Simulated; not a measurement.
**ZnO: a faulty run and its cure**

Intended: ZnO, PBE, plane waves and PAW. The input:

```yaml
crystal:
  lattice:
    - [5.51757007, 0.0, 0.0]
    - [0.0, 5.51757007, 0.0]
    - [0.0, 0.0, 3.25877877]
  atoms:
    - { symbol: Zn, position: [0.18197284, 0.18197284, 0.5] }
    - { symbol: Zn, position: [0.81802716, 0.81802716, 0.5] }
    - { symbol: Zn, position: [0.68197284, 0.31802716, 0.0] }
    - { symbol: Zn, position: [0.31802716, 0.68197284, 0.0] }
    - { symbol: O, position: [0.81724723, 0.18275277, 0.5] }
    - { symbol: O, position: [0.18275277, 0.81724723, 0.5] }
    - { symbol: O, position: [0.68275277, 0.68275277, 0.0] }
    - { symbol: O, position: [0.31724723, 0.31724723, 0.0] }
basis:
  ecutwfc: 420
kpoints:
  mp_grid: { grid: [6, 6, 8] }
hamiltonian:
  xc: pbe
scf:
  occupations: { method: gaussian, width: 0.02 }
  max_iter: 2
  convergence: { accept_max_iter: true }
  initial_density: { chi_scale: 0, normalization: atom }
output:
  forces: true
  stress: true
  eigenvalues: true
```

Command:

```bash
dft run input.yaml --threads 2 --pin off --max-ram 5120MiB --backend cpu --events-out ev --progress --plain --runs-dir out
```

The program printed (HF is the Harris–Foulkes energy, dr2 the density residual in eV):

```text
Warning: output.stress: scf.convergence.accept_max_iter lets an SCF close with its threshold on dr2 unmet. What such a close leaves in the stress no threshold then bounds, and a free energy that looks settled does not show it. To mend it, remove scf.convergence.accept_max_iter
Pseudopotential: Zn, paw, valence charge 12, recommended cutoff 420 eV (normal)
Pseudopotential: O, paw, valence charge 6, recommended cutoff 420 eV (normal)
Crystal: 8 atoms, lattice volume = 99.209 Å³
Basis set: ecut = 420 eV, 1967 PW (Γ), exchange–correlation on 80×80×48 points (8 copies of the dense FFT grid, shifted against one another)
Bands: 44, of which v1, the nominal top of the filled ones, is band 36 counted from 1 (35 counted from 0)
Symmetry: 16 space group operations
Space group: P42/mnm (ITA 136), of the structure as read, at distance tolerance 4.6e-5 Å
k-points: 50 of 288
Initial density: superposition of atomic densities
SCF iter   1: HF=-15553.655348 eV  Δρ=1.46e-1  dr2=2.32e1
SCF iter   2: F=-15547.025568 eV  HF=-15547.417150 eV  Δρ=4.98e-2  dr2=1.15e0
stopped at the declared iteration budget: scf.max_iter = 2 spent with dr2 = 1.1e0 eV against the standard gate 1.0e-7 eV (scf.convergence.accept_max_iter; the run is reported unconverged — every observable carries the unconverged density's error)
SCF 1 stopped at its iteration budget after 2 iterations (unconverged): F = -15547.025568 eV  dr2 = 1.15e0
SCF stopped at the declared iteration budget after 2 iterations (unconverged)
Free energy (F): -15547.025568 eV
E sigma→0 (E₀):  -15547.025568 eV
Fermi energy:    6.948717 eV
--- Forces (eV/Å), atoms counted from 1 ---
  atom   1  Zn     0.03403493     0.03403493     0.00000000
  atom   2  Zn    -0.03403493    -0.03403493     0.00000000
  atom   3  Zn     0.03403493    -0.03403493     0.00000000
  atom   4  Zn    -0.03403493     0.03403493     0.00000000
  atom   5  O      0.03664021    -0.03664021     0.00000000
  atom   6  O     -0.03664021     0.03664021     0.00000000
  atom   7  O     -0.03664021    -0.03664021     0.00000000
  atom   8  O      0.03664021     0.03664021     0.00000000
--- Stress (GPa, compression-positive) ---
        5.665190       0.000000       0.000000
        0.000000       5.665190       0.000000
        0.000000       0.000000       5.766551
  P = ⅓ Tr σ = 5.6990 GPa (56.990 kbar)
```

Problem. Which fault does the input hold?
A. Spin-orbit coupling without non-collinear spin
B. A cutoff meant in rydberg typed as eV
C. A Hubbard U on a species that isn't in the cell
D. One k-point for a metal
E. An unconverged density accepted at the iteration limit

Solution. E. The numbers come from a density that isn't self-consistent. The cure is a higher limit and no acceptance.

Fix (which also takes the starting density of the reference run):

```diff
 scf:
-  max_iter: 2
-  convergence: { accept_max_iter: true }
-  initial_density: { chi_scale: 0, normalization: atom }
```

With the mended input the run converges and gives a pressure of 5.01 GPa, a largest force of 0.035 eV/Å, a gap on the mesh of 0.81 eV.

The mended run took 15 s on 2 threads of Intel(R) Xeon(R) Processor @ 2.70GHz, with other jobs on the host, peak memory 0.5 GiB.

This form isn't the usual stable structure of the compound.